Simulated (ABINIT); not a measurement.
# Li2O (Fm-3m) in ABINIT: notebook

Aim: see how the results for Li2O move with the level of theory and the settings. Levels: HCTH407, PBE, LDA, rPW86PBE. Tasks: band structure, equation of state.

All numbers are computed with ABINIT 10.8.3 (patched build); they aren't measurements. Logs are shortened: lines on timing, memory, paths and dates and some standing lists are left out, and cuts for length are marked. The log counts tension as positive stress, the text compression.

## (1) The structure

Symmetry: Fm-3m, No. 225, cubic system. Conventional cell: a = 4.654 Å, b = 4.654 Å, c = 4.654 Å, α = 90.00°, β = 90.00°, γ = 90.00°. O (site symmetry m-3m) has 8 Li at 2.02 Å as nearest neighbours. Li (site symmetry -43m) is surrounded by 4 O at 2.02 Å.

The cell comes from a database or a generator and needn't be the stable form of this composition.

## (2) Band structure, HCTH407

Contents of run.abi:

```
# Datasets: ground state, then fixed potential
ndtset 2

# Pseudopotentials
pp_dirpath "./"
pseudos "O.GGA_PBE-JTH.xml, Li.GGA_PBE-JTH.xml"

# Structure
acell 3*1.0
rprim
     0.0000000000     4.3971175137     4.3971175137
     4.3971175137     0.0000000000     4.3971175137
     4.3971175137     4.3971175137     0.0000000000
ntypat 2
znucl 8 3
natom 3
typat 1 2 2
xcart
     0.0000000000     0.0000000000     0.0000000000
     2.1985587568     2.1985587568     2.1985587568
     6.5956762705     6.5956762705     6.5956762705

# Plane-wave basis
ecut 23.0
pawecutdg 45.0

# Exchange and correlation
ixc 27

# Bands and occupations
occopt 3
tsmear 0.00183747

# SCF cycle
nstep 100

# Output
iomode 3
prtwf 0
prteig 0
prtebands 0
enunit 1
prtden1 1
prtvha1 1
prtvclmb1 1
prtpot1 1

# Dataset 1
kptopt1 1
ngkpt1 10 10 10
nshiftk1 1
shiftk1 0.0 0.0 0.0
nband1 10
tolvrs1 1.0e-9

# Dataset 2: bands along G-X-W-K-G-L-U-W-L-K
iscf2 -2
getden2 1
nband2 16
nbdbuf2 4
tolwfr2 1.0e-11
kptopt2 -9
ndivsm2 8
prteig2 1
kptbounds2
     0.0000000000     0.0000000000     0.0000000000
     0.5000000000     0.0000000000     0.5000000000
     0.5000000000     0.2500000000     0.7500000000
     0.3750000000     0.3750000000     0.7500000000
     0.0000000000     0.0000000000     0.0000000000
     0.5000000000     0.5000000000     0.5000000000
     0.6250000000     0.2500000000     0.6250000000
     0.5000000000     0.2500000000     0.7500000000
     0.5000000000     0.5000000000     0.5000000000
     0.3750000000     0.3750000000     0.7500000000
```

Potentials or basis: JTH PAW PBE v2.0.

The run is started by

```console
$ abinit run.abi > log 2>&1
```

run.abo:

```text
.Version 10.8.3 of ABINIT
 DATASET    1 : space group Fm -3 m (#225); Bravais cF (face-center cubic)
================================================================================
 Values of the parameters that define the memory need for DATASET  1.
     intxc =       0    ionmov =       0      iscf =       7    lmnmax =       9
     lnmax =       5     mgfft =      30  mpssoang =       2    mqgrid =    3001
     natom =       3  nloc_mem =       2    nspden =       1   nspinor =       1
    nsppol =       1      nsym =      48    n1xccc =       1    ntypat =       2
    occopt =       3   xclevel =       2
       mpw =         914          nfft =       27000          nkpt =          47
 PAW method is used; the additional fine FFT grid is defined by:
   mgfftf=        40    nfftf =     64000
================================================================================
================================================================================

 DATASET    2 : space group Fm -3 m (#225); Bravais cF (face-center cubic)
================================================================================
 Values of the parameters that define the memory need for DATASET  2.
     intxc =       0    ionmov =       0      iscf =      -2    lmnmax =       9
     lnmax =       5     mgfft =      30  mpssoang =       2    mqgrid =    3001
     natom =       3  nloc_mem =       2    nspden =       1   nspinor =       1
    nsppol =       1      nsym =      48    n1xccc =       1    ntypat =       2
    occopt =       3   xclevel =       2
       mpw =         918          nfft =       27000          nkpt =         139
 PAW method is used; the additional fine FFT grid is defined by:
   mgfftf=        40    nfftf =     64000
================================================================================
================================================================================

--------------------------------------------------------------------------------
------------- Echo of variables that govern the present computation ------------
--------------------------------------------------------------------------------
 -outvars: echo values of preprocessed input variables --------
            acell      1.0000000000E+00  1.0000000000E+00  1.0000000000E+00 Bohr
              amu      1.59994000E+01  6.94100000E+00
             ecut      2.30000000E+01 Hartree
           enunit           1
           getden1          0
           getden2          1
             iscf1          7
             iscf2         -2
                       outvar_i_n : Printing only first  50 k-points.
              ixc          27
           jdtset        1    2
                       outvar_i_n : Printing only first  50 k-points.
           kptopt1          1
           kptopt2         -9
         kptrlatt       10    0    0      0   10    0      0    0   10
          kptrlen1     6.21846322E+01
          kptrlen2     3.00000000E+01
            natom           3
            nband1         10
            nband2         16
           nbdbuf1          0
           nbdbuf2          4
           ndtset           2
           ndivsm1          0
           ndivsm2          8
            ngfft          30      30      30
          ngfftdg          40      40      40
             nkpt1         47
             nkpt2        139
            nstep         100
             nsym          48
           ntypat           2
           occopt           3
        pawecutdg      4.50000000E+01 Hartree
         pawxcdev           0
        prtebands           0
           prteig1          0
           prteig2          1
           prtpot1          1
           prtpot2          0
         prtvclmb1          1
         prtvclmb2          0
           prtvha1          1
           prtvha2          0
            prtwf           0
            rprim      0.0000000000E+00  4.3971175137E+00  4.3971175137E+00
                       4.3971175137E+00  0.0000000000E+00  4.3971175137E+00
                       4.3971175137E+00  4.3971175137E+00  0.0000000000E+00
           shiftk1     0.00000000E+00  0.00000000E+00  0.00000000E+00
           shiftk2     5.00000000E-01  5.00000000E-01  5.00000000E-01
          spgroup         225
           tolvrs1     1.00000000E-09
           tolvrs2     0.00000000E+00
           tolwfr1     0.00000000E+00
           tolwfr2     1.00000000E-11
           tsmear      1.83747000E-03 Hartree
            typat      1  2  2
           useylm           1
                       outvars : Printing only first  50 k-points.
           xangst      0.0000000000E+00  0.0000000000E+00  0.0000000000E+00
                       1.1634271902E+00  1.1634271902E+00  1.1634271902E+00
                       3.4902815705E+00  3.4902815705E+00  3.4902815705E+00
            xcart      0.0000000000E+00  0.0000000000E+00  0.0000000000E+00
[... 271 lines left out ...]

================================================================================
 Non-SCF case, kpt    1 (  0.00000  0.00000  0.00000), residuals and eigenvalues=
  2.38E-12  8.28E-12  7.48E-12  9.06E-12  1.30E-12  2.76E-12  6.51E-12  1.06E-12
  2.16E-12  2.55E-12  3.52E-12  5.96E-12  1.25E-11  5.37E-11  1.04E-09  5.63E-04
 -1.5874E+00 -1.5767E+00 -5.6196E-01  8.4002E-03  8.4002E-03  8.4002E-03
  2.1811E-01  4.6035E-01  4.6035E-01  4.6035E-01  7.2362E-01  7.2362E-01
  7.2362E-01  7.9906E-01  7.9906E-01  1.0290E+00
 Non-SCF case, kpt    2 (  0.02174  0.00000  0.02174), residuals and eigenvalues=
  8.49E-12  2.03E-12  9.81E-12  1.68E-12  2.94E-12  3.57E-12  8.76E-12  5.66E-12
  5.75E-12  3.41E-12  4.68E-12  7.50E-12  1.77E-12  5.62E-11  6.14E-12  2.46E-04
 -1.5873E+00 -1.5767E+00 -5.6192E-01  7.9276E-03  8.1498E-03  8.1498E-03
  2.1875E-01  4.6050E-01  4.6050E-01  4.6083E-01  7.1393E-01  7.2478E-01
[... 809 lines left out ...]
  2.8352E-01  4.3133E-01  5.0705E-01  5.3757E-01  6.4228E-01  7.1104E-01
  8.4493E-01  9.1152E-01  9.7121E-01  9.9035E-01
 Non-SCF case, kpt  138 (  0.38393  0.38393  0.73214), residuals and eigenvalues=
  8.80E-12  9.13E-12  2.97E-12  2.77E-12  5.79E-13  1.96E-12  6.06E-12  2.21E-12
  6.18E-12  1.33E-12  5.61E-13  1.26E-12  1.18E-09  4.48E-09  7.20E-06  8.32E-07
 -1.5821E+00 -1.5809E+00 -5.5253E-01 -6.1521E-02 -4.3081E-02 -2.7164E-02
  2.7641E-01  4.3857E-01  5.0881E-01  5.4078E-01  6.3809E-01  7.2172E-01
  8.3830E-01  9.0759E-01  9.7595E-01  9.9407E-01
 Non-SCF case, kpt  139 (  0.37500  0.37500  0.75000), residuals and eigenvalues=
  6.41E-12  9.58E-12  7.53E-13  2.44E-12  1.04E-12  3.50E-12  3.59E-12  3.10E-12
  3.87E-13  5.77E-12  2.62E-12  1.40E-12  1.00E-09  6.45E-08  9.58E-06  2.27E-05
 -1.5822E+00 -1.5808E+00 -5.5248E-01 -5.9392E-02 -4.4239E-02 -2.8611E-02
  2.6988E-01  4.4569E-01  5.0984E-01  5.4314E-01  6.3336E-01  7.3354E-01
  8.3094E-01  9.0361E-01  9.8085E-01  9.9718E-01

--- !ResultsGS
iteration_state: {dtset: 2, }
comment   : Summary of ground state results
lattice_vectors:
- [  0.0000000,   4.3971175,   4.3971175, ]
- [  4.3971175,   0.0000000,   4.3971175, ]
- [  4.3971175,   4.3971175,   0.0000000, ]
lattice_lengths: [   6.21846,    6.21846,    6.21846, ]
lattice_angles: [ 60.000,  60.000,  60.000, ] # degrees, (23, 13, 12)
lattice_volume:   1.7003339E+02
convergence: {deltae:  0.000E+00, res2:  0.000E+00, residm:  9.996E-12, diffor:  0.000E+00, }
etotal    :  -3.14030374E+01
entropy   :   0.00000000E+00
fermie    :   1.18936204E-01
cartesian_stress_tensor: null
pressure_GPa: null
xred      :
- [  0.0000E+00,   0.0000E+00,   0.0000E+00,  O]
- [  2.5000E-01,   2.5000E-01,   2.5000E-01, Li]
- [  7.5000E-01,   7.5000E-01,   7.5000E-01, Li]
cartesian_forces: null
force_length_stats: {min: null, max: null, mean: null, }
...

 Integrated electronic density in atomic spheres:
 ------------------------------------------------
 Atom  Sphere_radius  Integrated_density
    1        1.41465          4.57687995
    2        1.60265          2.12358375
    3        1.60265          2.12358375

================================================================================

 ----iterations are completed or convergence reached----

 Mean square residual over all n,k,spin=   39.528E-13; max=  99.964E-13
 reduced coordinates (array xred) for    3 atoms
       0.000000000000      0.000000000000      0.000000000000
       0.250000000000      0.250000000000      0.250000000000
       0.750000000000      0.750000000000      0.750000000000

 cartesian coordinates (angstrom) at end:
    1      0.00000000000000     0.00000000000000     0.00000000000000
    2      1.16342719016697     1.16342719016697     1.16342719016697
    3      3.49028157050090     3.49028157050090     3.49028157050090
 length scales=  1.000000000000  1.000000000000  1.000000000000 bohr
              =  0.529177210544  0.529177210544  0.529177210544 angstroms
 Eigenvalues (   eV  ) for nkpt= 139  k points:
 kpt#   1, nband= 16, wtk=  1.00000, kpt=  0.0000  0.0000  0.0000 (reduced coord)
 -43.19428  -42.90471  -15.29171    0.22858    0.22858    0.22858    5.93509   12.52671
  12.52671   12.52671   19.69082   19.69082   19.69082   21.74356   21.74356   28.00161
 kpt#   2, nband= 16, wtk=  1.00000, kpt=  0.0217  0.0000  0.0217 (reduced coord)
 -43.19376  -42.90509  -15.29053    0.21572    0.22177    0.22177    5.95236   12.53078
  12.53078   12.53981   19.42711   19.72228   19.72228   21.75658   22.01257   27.97422
 kpt#   3, nband= 16, wtk=  1.00000, kpt=  0.0435  0.0000  0.0435 (reduced coord)
 -43.19221  -42.90673  -15.28701    0.17787    0.20151    0.20151    6.00282   12.54311
  12.54311   12.57899   18.86323   19.81615   19.81615   21.79566   22.58190   27.68746
 kpt#   4, nband= 16, wtk=  1.00000, kpt=  0.0652  0.0000  0.0652 (reduced coord)
 -43.18966  -42.90862  -15.28122    0.11768    0.16835    0.16835    6.08260   12.56405
  12.56405   12.64395   18.22157   19.97088   19.97088   21.86078   23.19381   27.60142
 kpt#   5, nband= 16, wtk=  1.00000, kpt=  0.0870  0.0000  0.0870 (reduced coord)
 -43.18566  -42.91169  -15.27323    0.03856    0.12313    0.12313    6.18572   12.59405
  12.59405   12.73414   17.57915   20.18398   20.18398   21.95194   23.70451   27.59154
 kpt#   6, nband= 16, wtk=  1.00000, kpt=  0.1087  0.0000  0.1087 (reduced coord)
 -43.18127  -42.91493  -15.26325   -0.05534    0.06709    0.06709    6.30424   12.63367
[... 386 lines left out ...]
 -43.04357  -43.02817  -15.04568   -1.89813   -0.94130   -0.58837    8.13709   11.35123
  13.64019   14.37704   17.67388   18.88280   23.27353   24.96889   26.19412   26.69730
 kpt# 136, nband= 16, wtk=  1.00000, kpt=  0.4018  0.4018  0.6964 (reduced coord)
 -43.04546  -43.02524  -15.04125   -1.82114   -1.03378   -0.64279    7.92092   11.54165
  13.72897   14.51536   17.57947   19.09514   23.14680   24.89773   26.30503   26.82897
 kpt# 137, nband= 16, wtk=  1.00000, kpt=  0.3929  0.3929  0.7143 (reduced coord)
 -43.04798  -43.02214  -15.03763   -1.74483   -1.11287   -0.69351    7.71485   11.73720
  13.79752   14.62796   17.47719   19.34852   22.99179   24.80373   26.42798   26.94873
 kpt# 138, nband= 16, wtk=  1.00000, kpt=  0.3839  0.3839  0.7321 (reduced coord)
 -43.05096  -43.01889  -15.03503   -1.67408   -1.17230   -0.73917    7.52163   11.93400
  13.84537   14.71545   17.36339   19.63907   22.81140   24.69672   26.55708   27.05006
 kpt# 139, nband= 16, wtk=  1.00000, kpt=  0.3750  0.3750  0.7500 (reduced coord)
 -43.05423  -43.01507  -15.03368   -1.61614   -1.20381   -0.77855    7.34386   12.12785
  13.87351   14.77967   17.23473   19.96054   22.61099   24.58852   26.69026   27.13455

== END DATASET(S) ==============================================================
================================================================================

 -outvars: echo values of variables after computation  --------
            acell      1.0000000000E+00  1.0000000000E+00  1.0000000000E+00 Bohr
           etotal1    -3.1403037409E+01
            fcart1    -4.0312817389E-29  5.1158200072E-31  1.9390125823E-29
                       2.0923781696E-29 -6.0725017084E-29  8.0626724907E-29
                       1.9389035694E-29  6.0213435083E-29 -1.0001685073E-28
            rprim      0.0000000000E+00  4.3971175137E+00  4.3971175137E+00
                       4.3971175137E+00  0.0000000000E+00  4.3971175137E+00
                       4.3971175137E+00  4.3971175137E+00  0.0000000000E+00
           strten1    -6.2007310393E-05 -6.2007310393E-05 -6.2007310393E-05
                       0.0000000000E+00  0.0000000000E+00  0.0000000000E+00
           xangst      0.0000000000E+00  0.0000000000E+00  0.0000000000E+00
                       1.1634271902E+00  1.1634271902E+00  1.1634271902E+00
                       3.4902815705E+00  3.4902815705E+00  3.4902815705E+00
             xred      0.0000000000E+00  0.0000000000E+00  0.0000000000E+00
                       2.5000000000E-01  2.5000000000E-01  2.5000000000E-01
                       7.5000000000E-01  7.5000000000E-01  7.5000000000E-01
 Calculation completed.
```

It took 61 s on 1 thread of Arm Neoverse V1, shared host; peak memory 0.13 GiB.

Results:

| Quantity | Value |
| --- | --- |
| Free energy | -854.5202 eV |
| Pressure | 1.8 GPa |
| Band gap on the k mesh | 5.62 eV, indirect (least direct gap 5.71 eV) |
| Band gap along the path | 5.62 eV, indirect (least direct gap 5.71 eV) |
| Valence electrons inside the program's atomic spheres | O 4.58; Li 2.12 |

Levels at the corners of the path, in eV from the valence-band top:
```
point  band 3  band 4  band 5  band 6  band 7  band 8  band 9  band 10
    Γ  -15.52    0.00    0.00    0.00    5.71   12.30   12.30    12.30
    X  -15.27   -1.52   -1.28   -1.28    5.62   13.86   13.86    14.93
    W  -15.26   -1.64   -1.40   -1.40    7.72   10.77   14.35    14.35
    K  -15.26   -1.84   -1.43   -1.01    7.12   11.90   13.64    14.55
    Γ  -15.52    0.00    0.00    0.00    5.71   12.30   12.30    12.30
    L  -15.31   -2.56   -0.42   -0.42    9.68   10.06   12.47    12.47
    U  -15.26   -1.84   -1.43   -1.01    7.12   11.90   13.64    14.55
    W  -15.26   -1.64   -1.40   -1.40    7.72   10.77   14.35    14.35
    L  -15.31   -2.56   -0.42   -0.42    9.68   10.06   12.47    12.47
    K  -15.26   -1.84   -1.43   -1.01    7.12   11.90   13.64    14.55
```

Caveat: the PAW data sets were made with another functional, which shifts forces and pressure a little.

(Part 1 of 2 ends here.)
